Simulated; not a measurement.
## A crystal of composition OF2 at more than one level of theory

Plane-wave PAW calculations, scalar-relativistic unless spin-orbit coupling is named; Γ-centred meshes, relaxations with the symmetry kept. Pressure is positive in compression. No spin polarisation at the first level.

Cutoff 420 eV; k points 2×6×4 on the computed 12-atom cell (Γ-centred); Gaussian smearing, width 0.02 eV; no spin polarisation.

Structure relaxed with PBE+D3(BJ):

```cif
data_structure
_symmetry_space_group_name_H-M 'Pnma'
_symmetry_Int_Tables_number 62
_cell_length_a 10.1470
_cell_length_b 3.4538
_cell_length_c 5.8619
_cell_angle_alpha 90.000
_cell_angle_beta 90.000
_cell_angle_gamma 90.000
_cell_volume 205.44
loop_
_atom_site_label
_atom_site_type_symbol
_atom_site_symmetry_multiplicity
_atom_site_Wyckoff_symbol
_atom_site_fract_x
_atom_site_fract_y
_atom_site_fract_z
_atom_site_occupancy
O1 O 4 c 0.37884 0.25000 0.89773 1
F1 F 4 c 0.95206 0.25000 0.80899 1
F2 F 4 c 0.24515 0.25000 0.82671 1
```

```tsv
level	cell	cutoff (eV)	k mesh	primitive cell	V (Å³/atom)	P (GPa; residual where relaxed)	gap on mesh (eV)
PBE+D3(BJ)	relaxed	420	2×6×4	a = 10.15 Å, b = 3.45 Å, c = 5.86 Å, α = 90.00°, β = 90.00°, γ = 90.00°	17.1	0.01	2.72
r2SCAN+D3(BJ)	relaxed	500	2×6×4	a = 9.73 Å, b = 3.18 Å, c = 5.43 Å, α = 90.00°, β = 90.00°, γ = 90.00°	14.0	-0.01	3.51
```

The volumes differ by 22 %: in a crystal of weakly bound units the cell follows the treatment of dispersion. All levels here carry a dispersion correction, so this is the spread between functionals with their corrections.

The D3 damping used with r2SCAN was fitted together with a three-body term that is left out here.

Cost: 2 runs of about 6.9 core-minutes in all, on Arm Neoverse V1 (shared hosts).